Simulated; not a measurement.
# NiO2 (R-3m): settings compared, part 2 of 2

The steps go on from the part before.

### Step 3. Relaxation of cell and atoms, PBEsol, collinear spin, ferromagnetic start

File input.yaml:

```yaml
crystal:
  lattice:
    - [1.4021288975, 0.8095194964, 6.9742947559]
    - [-1.4021288975, 0.8095194964, 6.9742947559]
    - [0.0, -1.6190389928, 6.9742947559]
  atoms:
    - { symbol: Ni, position: [0.0, 0.0, 0.0], spin: 1.0 }
    - { symbol: O, position: [0.378789, 0.378789, 0.378789] }
    - { symbol: O, position: [0.621211, 0.621211, 0.621211] }
hamiltonian:
  xc: pbesol
  pseudopotentials: { kind: paw }
magnetization:
  spin_polarized: true
kpoints:
  mp_grid: { grid: [11, 11, 11] }
scf:
  occupations: { method: fermi_dirac, width: 0.05 }
output:
  forces: true
  stress: true
  eigenvalues: true
relax:
  f_tol: 0.01
  max_steps: 40
  cell: { stress_tol: 0.05 }
```

Potentials or basis: built-in PAW.

The run is started by

```console
> dft run input.yaml --threads 2 --pin off --max-ram 5632MiB --backend cpu --events-out ev --progress --plain --runs-dir out
```

What it wrote:

```text
Warning: RAYON_NUM_THREADS=2 ignored (pool sized by the plan → 2); use --threads N
basis.fft_grid_basis auto: the FFT boxes are laid along the combinations [[1, 0, -1], [0, 1, -1], [0, 0, 1]] of the cell's own vectors, 2.804, 2.804 and 7.160 Å long. The dense box has 20×20×48 points. Along the cell's own vectors, as sized, it would have 48×48×48, 5.76 times as many. Of the 12 symmetry operations that the crystal satisfies within crystal.symmetry.tolerance (time reversal apart; of a slab, those that keep its plane) the dense box along the cell's own vectors carries 12, and the one as laid loses 8 of those. basis.fft_grid_basis: typed keeps the cell's own vectors: state it where this run's energies or levels are differenced outside the engine with another run's, or held beside a run that keeps those vectors.
Engine: dft, x86_64-unknown-linux-gnu
Pseudopotentials: kind: paw
Pseudopotential: Ni, paw, valence charge 18, recommended cutoff 420 eV (normal), Ni.paw
Pseudopotential: O, paw, valence charge 6, recommended cutoff 420 eV (normal), O.paw
Functional definition: PBEsol
  exchange = pbesol_x
  correlation = pbesol_c
Crystal: 3 atoms, lattice volume = 47.497 Å³
Basis set: ecut = 420 eV, 941 PW (Γ), FFT grids on a1−a3, a2−a3, a3, exchange–correlation on 40×40×96 points (8 copies of the dense FFT grid, shifted against one another)
Bands: 20, of which v1, the nominal top of the filled ones, is band 15 counted from 1 (14 counted from 0)
Symmetry: 12 space group operations
Space group: R-3m (ITA 166), of the structure as read, at distance tolerance 3.6e-5 Å
Magnetic group: BNS 166.97 (UNI 1327), of the structure as read, at distance tolerance 3.6e-5 Å
k-points: 146 of 1331
Non-local potential: Ni, projectors of the file, l = 0: 3, l = 1: 2, l = 2: 3, l = 3: 1
Non-local potential: O, projectors of the file, l = 0: 2, l = 1: 2, l = 2: 1
PAW form: soft (Blöchl's): semilocal exchange-correlation on the pseudo side does not see the compensation charge
PAW frozen core: Ni, regenerated for the run's functional, and the local potential with it (the file was generated under x = pbe(κ = 0.804, μ = 0.2195149727645171), c = pbe(β = 0.06672455060314922))
PAW frozen core: O, regenerated for the run's functional, and the local potential with it (the file was generated under x = pbe(κ = 0.804, μ = 0.2195149727645171), c = pbe(β = 0.06672455060314922))
PAW one-centre angular grid: Ni, 590 points (default); XC on 64 Gauss nodes
PAW one-centre angular grid: O, 110 points (default); XC on 64 Gauss nodes
Initial density: superposition of atomic densities (chi_scale 0.1, normalization cell, long waves kept (reshape's long-wave potential 0.55 eV rms))
Starting moments: Σ|m| = 1 μB on 1 of 3 sites
Initial wavefunctions: pseudopotential atomic-orbital guess
Functional: x = pbesol(κ = 0.804, μ = 0.12345679012345678), c = pbesol(β = 0.046)
SCF iter   1: F=—  HF=-6922.411161 eV  |F-HF|=—  |Δ(HF+E_count)|=         —  Δρ=1.13e-1 (↑5.13e-2 ↓1.13e-1)  dr2=8.85e0  dr2_m=8.81e-1  M=0.002 μB ∫|m|=0.620 μB  β_m=0.30  ethr=3.10e-3  ⟨swp⟩=6.3  Hψ=29425  notcnv=0
Mixer restart at iter 1: flushing history
preconditioner: auto → none  [insulator: Δε(μ)=0.438 eV  Ē_g=13.709 eV  σ=0.050 eV  W_gap=0.97  n_scr=4 (ndim 8)  ℏωp=25.3 eV  f_vac=0.405  D(μ)=0.04/eV (n_scr^D=0)  ε∞_Penn≈4.4]
SCF iter   2: F=—  HF=-6924.526427 eV  |F-HF|=—  |Δ(HF+E_count)|=    2.12e0  Δρ=9.42e-2 (↑9.42e-2 ↓4.66e-2)  dr2=3.85e0  dr2_m=6.32e-1  M=0.012 μB ∫|m|=0.458 μB  β_m=0.26  ethr=3.10e-3  ⟨swp⟩=3.8  Hψ=16532  notcnv=0  defer=102
SCF iter   3: F=—  HF=-6923.253034 eV  |F-HF|=—  |Δ(HF+E_count)|=    1.27e0  Δρ=4.37e-2 (↑3.47e-2 ↓4.37e-2)  dr2=3.09e-1  dr2_m=4.43e-1  M=0.001 μB ∫|m|=0.469 μB  β_m=0.23  ethr=3.10e-3  ⟨swp⟩=3.4  Hψ=13655  notcnv=0  defer=57
SCF iter   4: F=—  HF=-6923.584018 eV  |F-HF|=—  |Δ(HF+E_count)|=   3.31e-1  Δρ=2.54e-2 (↑2.38e-2 ↓2.54e-2)  dr2=7.05e-2  dr2_m=2.00e-1  M=0.000 μB ∫|m|=0.347 μB  β_m=0.48  ethr=1.03e-3  ⟨swp⟩=2.1  Hψ=9239  notcnv=0  defer=57
SCF iter   5: F=—  HF=-6923.818027 eV  |F-HF|=—  |Δ(HF+E_count)|=         —  Δρ=7.03e-3 (↑6.99e-3 ↓7.03e-3)  dr2=7.37e-4  dr2_m=2.03e-2  M=-0.000 μB ∫|m|=0.085 μB  β_m=0.48  ethr=2.35e-4  ⟨swp⟩=3.4  Hψ=12774  notcnv=0  defer=51
Mixer restart at iter 5: flushing history
SCF iter   6: F=—  HF=-6923.818425 eV  |F-HF|=—  |Δ(HF+E_count)|=   3.99e-4  Δρ=5.17e-3 (↑4.39e-3 ↓5.17e-3)  dr2=2.67e-4  dr2_m=9.74e-3  M=-0.000 μB ∫|m|=0.058 μB  β_m=0.74  ethr=2.46e-6  ⟨swp⟩=2.7  Hψ=12735  notcnv=0  defer=23
[... 118 lines left out ...]
SCF 8 converged in 8 iterations: F = -6923.837439 eV  dr2 = 6.68e-12
relax step   8: F+E_penalty+E_count = -6923.83743909 eV  Δ(F+E_penalty+E_count) = +3.814e-4 eV  max|allowed force component| = 1.747e-3 eV/Å  Δτ_max = 0.0000 Å  P = -0.021 GPa  Ω = 46.831 Å³  stress off target by 2.85e-2 GPa  SCF on the basis re-selected at this cell (its energy is not comparable with the rows above)  (8 SCF iters)
basis re-selected at this cell: Δ(F+E_penalty+E_count) = +3.814e-4 eV, ΔP = -0.007 GPa vs the last step (what re-selecting the basis moved, of the pressure what is left beyond the Pulay correction that the steps carried, after the strain that the cell walked since its last selection, with what the two solves' SCF thresholds leave and, on support functions, any second-order correction that the steps lacked; it is no measure of the basis error at this ecutwfc). This SCF's stress stands 2.85e-2 GPa from its target on what of the cell is left free (relax.cell.stress_tol is 5.00e-2 GPa) and its largest allowed force component is 1.75e-3 eV/Å (relax.f_tol is 1.00e-2 eV/Å): within both
SCF converged after 8 iterations
Magnetization: -0.0000 μB (15.0000 up, 15.0000 down)
Absolute magnetization: 0.0000 μB (∫|ρ↑−ρ↓|, with the PAW one-centre terms)
Spin contamination: 0.0000 ħ² per cell (⟨S²⟩ above its minimum at these occupations)
Per-site moments (μB) at R_I (Å): [(-5.918572651691245e-10, 0.766604234272623), (2.6061999763779543e-10, 0.766604234272623), (2.606201057674454e-10, 0.7666042342726245)]
Free energy (F): -6923.837439 eV
Harris-Foulkes:  -6923.837439 eV  (|F-HF|=9.09e-12)
Internal energy: -6923.837439 eV  (E = F + TS)
E sigma→0 (E₀):  -6923.837439 eV
Entropy (-TS):   -0.000001 eV (-0.000 meV/atom)
Fermi energy:    2.731505 eV
--- Per-component energies (eV) ---
  E_band       = -656.534590
  E_kinetic    = 623.834842
  E_local      = -10106.277694  (includes V_loc(G=0)·N_el)
  E_nonlocal   = 723.359287
  E_hartree    = 4485.148531
  E_xc         = -228.967669
  E_vxc        = -294.654624  (∫ρ·V_xc dr)
  E_paw        = -1887.555365  (= ΣΔE_a)
  E_vpaw       = -573.098420  (= ΣTr[D̂ρ^β])
  E_aug_tail   = 0.004753  (compensation charges beyond the density's cutoff)
  E_ewald      = -533.651989
  E_core_change = 0.267865  (= ΣΔE_core)
  E_smearing   = -0.000001  (= −TS)
  E_closure    = 0.000000  (closes the sum)
  Σ components = -6923.837439   (vs F -6923.837439, Δ=0.00e0)
--- Forces (eV/Å), atoms counted from 1 ---
  atom   1  Ni     0.00000000     0.00000000    -0.00000000
  atom   2  O     -0.00000000    -0.00000000     0.00174694
  atom   3  O      0.00000000     0.00000000    -0.00174694
  max |Σ_I F_I| component: 2.17e-19 eV/Å
--- Stress (GPa, compression-positive) ---
       -0.028512      -0.000000      -0.000000
       -0.000000      -0.028512      -0.000000
       -0.000000      -0.000000      -0.007227
  P = ⅓ Tr σ = -0.0214 GPa (-0.214 kbar)
--- Band table (eV; the first three rows and the last of 292) ---
  k-point 0 ↑: bands = ["-101.7325", "-62.3167", "-62.3167", "-62.0298", "-17.5176", "-15.0353", "-3.4990", "-3.4990", "-3.3833", "0.0482", "0.0482", "0.7637", "1.0776", "1.0776", "1.9897", "4.5281", "4.5281", "9.0897", "12.4568", "12.7349"]
  k-point 1 ↑: bands = ["-101.7321", "-62.3212", "-62.3178", "-62.0292", "-17.4042", "-15.0412", "-3.5671", "-3.4287", "-3.2680", "-0.3281", "-0.1941", "0.8897", "1.0061", "1.2506", "2.0560", "4.2440", "4.4612", "9.3755", "12.7041", "13.0624"]
  k-point 2 ↑: bands = ["-101.7310", "-62.3331", "-62.3207", "-62.0275", "-17.0839", "-15.0626", "-3.6918", "-3.2392", "-2.9564", "-1.2596", "-0.5999", "0.7700", "1.3509", "1.4260", "2.0201", "3.6418", "4.3353", "10.1227", "13.3176", "13.8865"]
  k-point 145 ↓: bands = ["-101.7321", "-62.3212", "-62.3178", "-62.0292", "-17.4040", "-15.0417", "-3.5681", "-3.4288", "-3.2567", "-0.3281", "-0.1941", "0.8703", "0.9815", "1.2505", "2.0731", "4.2419", "4.4610", "10.0178", "11.0605", "13.8700"]
--- Relaxed structure (6 steps of the walk, 6 accepted, 2 SCFs on fresh bases) ---
  F+E_penalty+E_count = -6923.83743909 eV   max|allowed force component| = 1.747e-3 eV/Å   (the final SCF, on the basis selected at the relaxed cell)
  cell:  # Å, volume = 46.8308 Å³
    - [1.391851203838763, 0.8035856672082137, 6.9783983500812035]
    - [-1.391851203838763, 0.8035856672082137, 6.9783983500812035]
    - [-1.3825886467210637e-34, -1.6071713344164273, 6.9783983500812035]
  atoms:
    - { symbol: Ni, position: [-2.5909481661647844e-20, -2.59094816616479e-20, -2.590948166164769e-20] }
    - { symbol: O, position: [0.37790685947851727, 0.37790685947851727, 0.37790685947851727] }
    - { symbol: O, position: [0.6220931405214825, 0.6220931405214825, 0.6220931405214825] }
```

It took 2.8 min on 2 threads of Intel Xeon at 2.50GHz (Skylake/Cascade Lake), shared host; peak memory 0.54 GiB.

Results:

- Free energy: -6923.8374 eV
- Relaxed volume: 15.61 Å³/atom
- Relaxed cell: a = 7.161 Å, b = 7.161 Å, c = 7.161 Å, α = 22.42°, β = 22.42°, γ = 22.42°
- Space group after relaxing (to 0.05 Å): R-3m (No. 166)
- Energy gained by relaxing: 6.1 meV/atom
- Ionic steps: 8
- Pressure after relaxing: 0.0 GPa
- Band gap on the k mesh: 1.28 eV, indirect (least direct gap 1.58 eV)
- Net moment: 0.00 μB per cell
- Absolute moment: 0.00 μB per cell

Step by step:
```csv
step,energy change (eV),largest force (eV/Å),volume (Å³)
1,0.0000,0.5018,47.50
2,-0.0135,0.2853,47.17
3,-0.0207,0.0152,46.81
4,-0.0203,0.0126,46.92
5,-0.0203,0.0002,46.92
6,-0.0182,0.0001,46.92
7,-0.0186,0.0018,46.83
8,-0.0182,0.0017,46.83
```

Final structure:
```cif
data_structure
_symmetry_space_group_name_H-M 'P 1'
_symmetry_Int_Tables_number 1
_cell_length_a 7.1611
_cell_length_b 7.1611
_cell_length_c 7.1611
_cell_angle_alpha 22.415
_cell_angle_beta 22.415
_cell_angle_gamma 22.415
_cell_volume 46.83
loop_
_atom_site_label
_atom_site_type_symbol
_atom_site_fract_x
_atom_site_fract_y
_atom_site_fract_z
_atom_site_occupancy
Ni1 Ni 0.00000 0.00000 0.00000 1
O1 O 0.37791 0.37791 0.37791 1
O2 O 0.62209 0.62209 0.62209 1
```

Caveat: odd divisions of the mesh miss points on the zone boundary, where band edges often lie, so the gap on the mesh can be too wide; the plane-wave basis is chosen anew once the cell has moved, so the energies of steps on either side of that aren't comparable; the pressure holds a Pulay correction of +0.6 GPa for the finite cutoff; the PAW data sets come from PBE, with cores solved anew for the run's functional, which leaves a small shift of forces and pressure; the starting moments weren't kept. A k mesh can miss the band edges.

### Step 4. Relaxation of cell and atoms, LDA, collinear spin, ferromagnetic start

Edit input.yaml of step 3 so:

```diff
@@ -10,3 +10,3 @@
 hamiltonian:
-  xc: pbesol
+  xc: lda
   pseudopotentials: { kind: paw }
```

Potentials or basis: built-in PAW.

The run is started by

```console
> dft run input.yaml --threads 2 --pin off --max-ram 5632MiB --backend cpu --events-out ev --progress --plain --runs-dir out
```

What it wrote:

```text
Warning: RAYON_NUM_THREADS=2 ignored (pool sized by the plan → 2); use --threads N
basis.fft_grid_basis auto: the FFT boxes are laid along the combinations [[1, 0, -1], [0, 1, -1], [0, 0, 1]] of the cell's own vectors, 2.804, 2.804 and 7.160 Å long. The dense box has 20×20×48 points. Along the cell's own vectors, as sized, it would have 48×48×48, 5.76 times as many. Of the 12 symmetry operations that the crystal satisfies within crystal.symmetry.tolerance (time reversal apart; of a slab, those that keep its plane) the dense box along the cell's own vectors carries 12, and the one as laid loses 8 of those. basis.fft_grid_basis: typed keeps the cell's own vectors: state it where this run's energies or levels are differenced outside the engine with another run's, or held beside a run that keeps those vectors.
[... 4 set-up lines as earlier in the session ...]
Functional definition: SPW92
  exchange = slater_x
[... 206 lines left out ...]
  k-point 1 ↑: bands = ["-101.3992", "-62.2809", "-62.2769", "-61.9741", "-17.5864", "-15.0206", "-3.9352", "-3.7938", "-3.5316", "-0.5323", "-0.3903", "0.7242", "0.8493", "1.1122", "1.9901", "4.2050", "4.4271", "9.2972", "12.6034", "13.1816"]
  k-point 2 ↑: bands = ["-101.3978", "-62.2946", "-62.2802", "-61.9721", "-17.2433", "-15.0502", "-4.0556", "-3.5961", "-3.2020", "-1.4995", "-0.8146", "0.6376", "1.2041", "1.3042", "1.9430", "3.5768", "4.2912", "10.0290", "13.1885", "14.0083"]
  k-point 145 ↓: bands = ["-101.3992", "-62.2808", "-62.2769", "-61.9741", "-17.5862", "-15.0211", "-3.9361", "-3.7940", "-3.5210", "-0.5325", "-0.3903", "0.6969", "0.8347", "1.1121", "2.0075", "4.2032", "4.4268", "9.8796", "11.0878", "13.8743"]
--- Relaxed structure (7 steps of the walk, 7 accepted, 2 SCFs on fresh bases) ---
  F+E_penalty+E_count = -6880.96901489 eV   max|allowed force component| = 5.958e-3 eV/Å   (the final SCF, on the basis selected at the relaxed cell)
  cell:  # Å, volume = 46.0974 Å³
    - [1.3785229417401959, 0.7958905914977761, 7.002580082315145]
    - [-1.3785229417401959, 0.7958905914977761, 7.002580082315145]
    - [-1.5535401459286884e-33, -1.5917811829955522, 7.002580082315145]
  atoms:
    - { symbol: Ni, position: [3.308413974508119e-34, -3.4730006795767655e-35, -4.665458115039672e-34] }
    - { symbol: O, position: [0.3771508193257334, 0.3771508193257334, 0.3771508193257334] }
    - { symbol: O, position: [0.6228491806742664, 0.6228491806742664, 0.6228491806742664] }
```

Run time: 3.1 min. Hardware: 2 threads of Intel Xeon at 2.50GHz (Skylake/Cascade Lake), shared host; peak memory 0.53 GiB.

Results:

| Item | Value |
| --- | --- |
| Free energy | -6880.9690 eV |
| Relaxed volume | 15.37 Å³/atom |
| Relaxed cell | a = 7.181 Å, b = 7.181 Å, c = 7.181 Å, α = 22.13°, β = 22.13°, γ = 22.13° |
| Space group after relaxing (to 0.05 Å) | R-3m (No. 166) |
| Energy gained by relaxing | 25.4 meV/atom |
| Ionic steps | 9 |
| Pressure after relaxing | 0.0 GPa |
| Largest force after relaxing | 0.006 eV/Å |
| Band gap on the k mesh | 1.27 eV, indirect (least direct gap 1.59 eV) |
| Net moment | 0.00 μB per cell |
| Absolute moment | 0.00 μB per cell |

Forces in eV/Å, atoms in the order of the input:
```
Ni   0.000  0.000  0.000
O    0.000  0.000  0.006
O    0.000  0.000 -0.006
```

Step by step:
```tsv
step	energy change (eV)	largest force (eV/Å)	volume (Å³)
1	0.0000	0.9753	47.50
2	-0.0554	0.5701	46.71
3	-0.0823	0.0596	45.97
4	-0.0819	0.0064	46.11
5	-0.0817	0.0018	46.16
6	-0.0812	0.0020	46.26
7	-0.0761	0.0014	46.26
8	-0.0770	0.0059	46.10
9	-0.0761	0.0060	46.10
```

Final structure:
```
Ni O
1.0
     1.37852    0.79589    7.00258
    -1.37852    0.79589    7.00258
     0.00000   -1.59178    7.00258
Ni O
1 2
Cartesian
  0.0000 0.0000 0.0000
  0.0000 0.0000 7.9231
  0.0000 0.0000 13.0847
```

Levels at points of the mesh, in eV from the valence-band top:
Spin up:
| k point | band 11 | band 12 | band 13 | band 14 | band 15 | band 16 | band 17 | band 18 | band 19 | band 20 |
| --- | --- | --- | --- | --- | --- | --- | --- | --- | --- | --- |
| (0.00, 0.00, 0.00) | -2.14 | -1.45 | -1.08 | -1.08 | -0.07 | 2.49 | 2.49 | 7.01 | 10.35 | 10.85 |
Spin down:
| k point | band 13 | band 14 | band 15 | band 16 | band 17 | band 18 |
| --- | --- | --- | --- | --- | --- | --- |
| (0.00, 0.00, 0.00) | -1.08 | -1.08 | -0.07 | 2.49 | 2.49 | 7.01 |

Caveat: odd divisions of the mesh miss points on the zone boundary, where band edges often lie, so the gap on the mesh can be too wide; the plane-wave basis is chosen anew once the cell has moved, so the energies of steps on either side of that aren't comparable; the pressure holds a Pulay correction of +0.8 GPa for the finite cutoff; the PAW data sets come from PBE, with cores solved anew for the run's functional, which leaves a small shift of forces and pressure; the starting moments weren't kept. A hybrid or GW would open this gap; LDA tends to underestimate it.

### Step 5. The runs side by side

```tsv
level	gap on the mesh (eV)	pressure (GPa)	moment (μB)	relaxed volume (Å³/atom)
PBE+D3(BJ)	0.98	0.0	0.00	10.96
PBEsol	1.28	0.0	0.00	15.61
LDA	1.27	0.0	0.00	15.37
```

Alike in all rows: task relaxation of cell and atoms; potentials or basis built-in PAW; spin collinear, ferromagnetic start; cell relaxed; k mesh 11 × 11 × 11; cutoff (eV) 420; smearing fermi-dirac 0.05 eV.

Caveats: odd divisions of the mesh miss points on the zone boundary, where band edges often lie, so the gap on the mesh can be too wide; the plane-wave basis is chosen anew once the cell has moved, so the energies of steps on either side of that aren't comparable; the starting moments weren't kept; the PAW data sets come from PBE, with cores solved anew for the run's functional, which leaves a small shift of forces and pressure (some runs); the volume moved by over 15 % (some runs).

Absolute energies hang on the potentials; compare differences alone.
